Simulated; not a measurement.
# How much do the gradients of Li₄H₆Ru depend on the method?

Cell: a Materials Project structure (computed, not necessarily an observed phase), ions relaxed with PBE at fixed cell.

Space group R-3c:H (No. 167); a = 8.0898, c = 9.8599 Å, γ = 120.00°.

| site | Wyckoff | site symmetry | x | y | z |
| --- | --- | --- | --- | --- | --- |
| Li1 | 6a | 32 | 0.0000 | 0.0000 | 0.2500 |
| Li3 | 18e | .2 | 0.0491 | 0.7158 | 0.5833 |
| H | 36f | 1 | 0.1487 | 0.1899 | 0.3993 |
| Ru | 6b | -3. | 0.0000 | 0.0000 | 0.5000 |

One atom of each set is listed; the run and its k-mesh use a cell of 22 atoms with edges of 5.71, 5.71, 5.71 Å.

First run. The numbers come from a DFT calculation (PBE, plane waves and PAW, scalar-relativistic, 420 eV cutoff, Γ-centred 6×6×6 k-points, Fermi–Dirac smearing 0.05 eV).

```csv
site,V_zz (10²¹ V/m²),η
Li1,-0.35,0.00
Li3,-0.28,0.22
H,0.90,0.10
Ru,1.71,0.00
```

Second run. The same atoms and settings, except that the functional is r2SCAN and the cutoff is 500 eV.

Q: What does the second run give?

A: 

```csv
site,V_zz,η,change of V_zz
Li1,-0.33,0.00,+0.02
Li3,-0.27,0.22,+0.01
H,0.90,0.10,0.00
Ru,1.80,0.00,+0.09
```

The largest change of V_zz is on Ru, from 1.71 to 1.80. In per cent, |V_zz| changes by 0 on H, +6 on Ru (all sites that start above 0.5).

Without spin–orbit coupling (the program notes it for Ru) the gradients can shift by some per cent, and by up to a factor of two, as the program warns. With these PAW files V_zz is typically within 2 to 3 % of all-electron values, but misses above 10 % occur on Li, Ru.

Cost: of two timed runs behind this (inputs of 22 atoms), the shorter took 43 s of wall time and the longer 49 s, on one thread of Arm Neoverse V2. Launch command: `dft run input.yaml --threads 1 --pin off --max-ram 2560MiB --backend cpu --events-out ev --progress --plain --runs-dir out`. The hosts were shared, and the program was a development build.
